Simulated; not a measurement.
# Sensitivity of the gradients in LiBr with sulfur replacing Br to the input

Cell: a supercell of LiBr (rock salt type, Fm-3m) built from a computed structure from the Materials Project (it need not be an observed phase), with all atoms left at the host's positions.

Space group Fm-3m (No. 225); a = 16.3361 Å.

| site | Wyckoff | site symmetry | x | y | z |
| --- | --- | --- | --- | --- | --- |
| Li1 | 32f | .3m | 0.3333 | 0.8333 | 0.8333 |
| Li2 | 24e | 4m.m | 0.5000 | 0.0000 | 0.8333 |
| Li6 | 48h | m.m2 | 0.8333 | 0.1667 | 0.0000 |
| Li27 | 4a | m-3m | 0.0000 | 0.5000 | 0.5000 |
| S | 4b | m-3m | 0.5000 | 0.0000 | 0.0000 |
| Br29 | 48i | m.m2 | 0.6667 | 0.1667 | 0.0000 |
| Br32 | 32f | .3m | 0.8333 | 0.1667 | 0.1667 |
| Br42 | 24e | 4m.m | 0.0000 | 0.5000 | 0.3333 |

One atom of each set is listed; the run and its k-mesh use a cell of 54 atoms with edges of 11.55, 11.55, 11.55 Å.

Reference run. All values are calculated (DFT, PBE, plane waves and PAW, scalar-relativistic, 420 eV cutoff, Γ-centred 2×2×2 k-points, Fermi–Dirac smearing 0.01 eV, cell charge -1), not measured.

**Question.** The input is changed as follows: `basis.ecutrho_ratio`: not typed → 9; `scf.n_extra_bands`: not typed → 1; `kpoints.mp_grid.shift`: not typed → [0.5, 0.5, 0.5]. What happens to V_zz (10²¹ V/m²) and η?

**Answer.** 

| site | V_zz reference | η reference | V_zz changed | η changed |
| --- | --- | --- | --- | --- |
| Li2 | -0.13 | 0.00 | -0.13 | 0.00 |
| S | 0.00 | – | 0.044 | 0.00 |
| Br29 | -3.27 | 0.00 | -3.23 | 0.01 |
| Br33 | -3.27 | 0.00 | -3.28 | 0.01 |
| Br32 | 0.87 | 0.00 | 0.86 | 0.05 |
| Br41 | 0.87 | 0.00 | 0.89 | 0.00 |
| Br42 | -0.48 | 0.00 | -0.48 | 0.06 |

The largest change of V_zz is on S, from 0.00 to 0.044. In per cent, |V_zz| changes by -1 to +3 on Br (all sites that start above 0.5). Sites with |V_zz| of 0.02 or less aren't listed. Symmetry makes η zero on Br32, Br42; the changed mesh lacks the crystal's symmetry, and the η that it gives there is an artefact. SCF iterations: 7 and 7. New warnings: symmetry narrowed by mesh.

On the reference run: The defect repeats with the cell of 54 atoms, so it feels its images: sites between two images don't show the values beside a lone defect, and zeros or small values of η there can come from the images' arrangement. A uniform background compensates the cell's charge. With these PAW files V_zz is typically within 2 to 3 % of all-electron values, but misses above 10 % occur on Li. The neighbours have not yet relaxed around the defect (largest force 0.80 eV/Å), so a real crystal will differ.

Of two timed runs behind this (inputs of 54 atoms), the shorter took 51 s of wall time and the longer 71 s, on one thread of Arm Neoverse V2. Launch command: `dft run input.yaml --threads 1 --pin off --max-ram 3072MiB --backend cpu --events-out ev --progress --plain --runs-dir out`. The machines were shared, and the program was a development build.
